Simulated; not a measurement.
## How far is PAW off for GdIr2?

```
CELL_PARAMETERS angstrom
0.00000 3.77500 3.77500
3.77500 0.00000 3.77500
3.77500 3.77500 0.00000
ATOMIC_POSITIONS crystal
Gd 0.50000 0.50000 0.50000
Gd 0.75000 0.75000 0.75000
Ir 0.12500 0.12500 0.12500
Ir 0.62500 0.12500 0.12500
Ir 0.12500 0.12500 0.62500
Ir 0.12500 0.62500 0.12500
```

Atoms are numbered in the order listed.

The cell is COD entry 2310173, as deposited and not checked against the literature; nothing was relaxed.

Where the f shell is localised, expect the real compound to differ from this run without U.

Other magnetic orders may lie lower; this is the state that the run reached.

No spin–orbit coupling, which matters for the heavy atoms here.

Methods: DFT, PBE, PAW with the program's default frozen-core files, scalar-relativistic; DFT, PBE, all-electron LAPW, scalar-relativistic.

For PAW: a Γ-centred 8×8×8 k mesh, Fermi–Dirac smearing of 0.03 eV, cutoff 420 eV, spin-polarised from start moments Gd1 7, Gd2 7 μB. LAPW targets a basis error of 1 meV/atom. The runs share mesh, smearing and spin set-up. Plane-wave (PAW) pressures include the program's estimate of the Pulay term.

Stress and pressure are positive in compression.

Levels count from the Fermi level.

PAW results:

```tsv
quantity	PAW
pressure (GPa)	4.60
moment of the cell (μB)	14.051
highest filled spin-up level at U (eV)	-0.254
lowest empty spin-up level at U (eV)	0.137
highest filled spin-up level at W (eV)	-1.236
lowest empty spin-up level at W (eV)	0.088
highest filled spin-up level at X (eV)	-0.498
lowest empty spin-up level at X (eV)	0.612
```

Question: What does LAPW (all electrons) give for the same quantities?

Answer: 
```json
{"quantity": "pressure (GPa)", "LAPW": "4.58"}
{"quantity": "moment of the cell (μB)", "LAPW": "14.051"}
{"quantity": "highest filled spin-up level at U (eV)", "LAPW": "-0.254"}
{"quantity": "lowest empty spin-up level at U (eV)", "LAPW": "0.138"}
{"quantity": "highest filled spin-up level at W (eV)", "LAPW": "-1.235"}
{"quantity": "lowest empty spin-up level at W (eV)", "LAPW": "0.088"}
{"quantity": "highest filled spin-up level at X (eV)", "LAPW": "-0.497"}
{"quantity": "lowest empty spin-up level at X (eV)", "LAPW": "0.611"}
```

Cost: of two timed runs behind this (inputs of 6 atoms), the shorter needed 51 s of wall time and the longer 6.5 min, on 2 threads (processor not recorded). The program was a development build.
